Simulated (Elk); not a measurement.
Runs of Elk 11.2.3 (patched build) on CaO. It takes space group Fm-3m (No. 225, cubic). The conventional cell has a = 4.807 Å, b = 4.807 Å, c = 4.807 Å, α = 90.00°, β = 90.00°, γ = 90.00°. Ca (site symmetry m-3m) is surrounded by 6 O at 2.40 Å. Around O (site symmetry m-3m) lie 6 Ca at 2.40 Å. The cell is a database's computed one.

| level | potentials or basis | tasks | gmaxvr | lmaxapw | mixtype | beta0 | rgkmax | gap on the mesh (eV) |
| --- | --- | --- | --- | --- | --- | --- | --- | --- |
| TB-mBJ | APW+lo | [0, 21] | 14 | 9 | 1 | 0.15 | 8 | (b) |
| BLYP | APW+lo converged | [0, 21] | 20 | 10 | - | - | 10 | 3.75 |
| PBEsol | APW+lo converged | [0, 21] | 20 | 10 | - | - | 10 | 3.55 |
| AM05 | APW+lo converged | [0, 21] | 20 | 10 | - | - | 10 | 3.60 |
| RPBE | APW+lo converged | [0, 21] | 20 | 10 | - | - | 10 | (a) |
| r2SCAN | APW+lo | [0, 21, 33, 43, 53] | 14 | 9 | 1 | 0.15 | 8 | (c) |
| LDA | APW+lo converged | [0, 21] | 20 | 10 | - | - | 10 | 3.48 |
| WC | APW+lo converged | [0, 21] | 20 | 10 | - | - | 10 | 3.57 |

Alike in all rows: task band structure; no spin polarisation; cell as given; k mesh 8 × 8 × 8; smearing fermi-dirac 0.05 eV.

Task: Estimate the missing entries.

Result: (a) 3.77; (b) 5.21; (c) 3.83.

Caveats: this is a model potential without an energy functional, so only levels have meaning (some runs); this program builds an approximate local potential for meta-GGAs, so gaps lie well below those of generalised Kohn-Sham codes, and volumes and moduli can be off by 1 to 2 % and 10 % (some runs).

Runs at the PBE level aren't shown here.

Run times: 8 timed runs behind this (inputs of 2 atoms) took 38 to 60 s of wall time each (median 40 s), on 2 threads of Arm Neoverse V1. For example: PBEsol band structure, 38 s; AM05 band structure, 38 s; LDA band structure, 40 s; WC band structure, 40 s; TB-mBJ band structure, 52 s; r2SCAN band structure, 60 s. Launch command: `OMP_NUM_THREADS=2 elk`. This isn't a like-for-like benchmark. The hosts were shared with other jobs, which can slow a run.
